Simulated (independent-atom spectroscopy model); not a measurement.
Simulated ion backscattering from a thin film (Rutherford cross sections with L'Ecuyer screening, mean atomic weights, no energy loss or resonances); ideal resolution, and atoms about as light as the ion give no peak. Conditions: 0.3 MeV ¹H ions, scattering angle 170°.

Task: Which composition gives this spectrum?

```
energy (keV)  relative intensity
       167.9                0.82
       233.6                24.2
       277.3               100.0
```

In this model the signal per atom, relative to the largest, is 0.0165 for the peak at 167.9, 0.121 for the peak at 233.6, 1.00 for the peak at 277.3.

A. Li₆V₅O₁₂
B. Li₃V₄O₈
C. LiV₂O₄
D. LiVO₃

Result: C. Assignments: 167.9 Li, 233.6 O, 277.3 V. Intensity over signal per atom gives Li 0.82/0.0165 ≈ 50, O 24.2/0.121 ≈ 200, V 100.0/1.00 ≈ 100, in the ratio 1 : 4 : 2.
